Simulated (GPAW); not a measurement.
Runs of GPAW 26.7.0 on Ru. Symmetry: P6_3/mmc, No. 194, hexagonal system. Conventional cell: a = 2.706 Å, b = 2.706 Å, c = 4.282 Å, α = 90.00°, β = 90.00°, γ = 120.00°. Around Ru (site symmetry -6m2) lie 12 Ru at 2.65 to 2.71 Å. 

```tsv
task	level	potentials or basis	spin	cell	k mesh	cutoff (eV)	kernel	eta	response ecut	scissors	response k mesh	gap on the mesh (eV)	pressure (GPa)	V0 of scaled cells (Å³/atom)	relaxed volume (Å³/atom)	B0 (GPa)
optical spectrum	LDA	the program's PAW data sets (release 1.2.1) made for this functional, pw	off	as given	9 × 9 × 5	400	RPA	0.15 eV	50 eV	0 eV	28 × 28 × 16	none	-	-	-	-
equation of state	optB88-vdW	GPAW PAW data sets (gpaw-data 1.2.1), pw	off	as given	8 × 8 × 5	600	-	-	-	-	-	-	-	14.01	-	293
band structure	PBEint	PAW data sets generated in the run's folder for this functional, pw	SOC, no magnetisation	as given	8 × 8 × 5	600	-	-	-	-	-	-	-5.3	-	-	-
band structure	PBE	SG15 ONCV 1.2, pw	off	as given	8 × 8 × 5	1100	-	-	-	-	-	-	(d)	-	-	-
band structure	r2SCAN	GPAW PAW data sets (gpaw-data 1.2.1), pw	SOC, no magnetisation	as given	8 × 8 × 5	600	-	-	-	-	-	-	(a)	-	-	-
equation of state	BEEF-vdW	GPAW PAW data sets (gpaw-data 1.2.1), pw	off	as given	8 × 8 × 5	600	-	-	-	-	-	-	-	14.03	-	(b)
relaxation of cell and atoms	BLYP	PAW data sets generated in the run's folder for this functional, pw	off	relaxed	8 × 8 × 5	600	-	-	-	-	-	none	0.0	-	14.32	-
band structure	PBE	GPAW PAW data sets (gpaw-data 1.2.1), pw	SOC, no magnetisation	as given	8 × 8 × 5	600	-	-	-	-	-	-	3.2	-	-	-
band structure	PBE	GPAW PAW data sets (gpaw-data 1.2.1), other valence, pw	off	as given	8 × 8 × 5	600	-	-	-	-	-	-	12.0	-	-	-
relaxation of cell and atoms	r2SCAN+D4	GPAW PAW data sets (gpaw-data 1.2.1), pw	off	relaxed	8 × 8 × 5	600	-	-	-	-	-	none	0.0	-	(c)	-
```

Alike in all rows: smearing fermi-dirac 0.05 eV.

Problem. Fill in the values left out.

Solution. (a) -0.8; (b) 287; (c) 13.47; (d) 4.4.

Caveats: the PAW data sets were made with another functional, which shifts forces and pressure a little (some runs); spin-orbit coupling was added after a scalar SCF, so levels and gaps hold it while energy, forces, pressure and moments don't (some runs); this program's spin-orbit splittings come out too wide for heavy elements (some runs); the cell was scaled at fixed shape and fractional positions, which overstates the stiffness of a crystal with free parameters, most of all of layers and chains (some runs); the real-space grid changes only in steps as the cell moves (some runs); the intraband term hangs on this k mesh (some runs); the long-wavelength limit can be off by several per cent where d states take part (some runs).

A k mesh can miss the band edges, and rows without SOC leave out spin-orbit coupling on Ru.

A gap of «none» marks a metal or a gap under the smearing width.

The runs don't all hold the same shells in valence.

Timing: 10 timed runs behind this (inputs of 2 atoms) needed 21 s to 8.5 min of wall time each (median 72 s), on one thread of Arm Neoverse V2. Among them: PBE band structure with spin-orbit coupling, 26 s; PBEint band structure, 28 s; r2SCAN band structure, 62 s; BLYP cell relaxation, 66 s; BEEF-vdW equation of state, 97 s; r2SCAN+D4 cell relaxation, 3.8 min. The times give a sense of scale, and aren't a controlled comparison. The hosts were shared, so the times are rough.
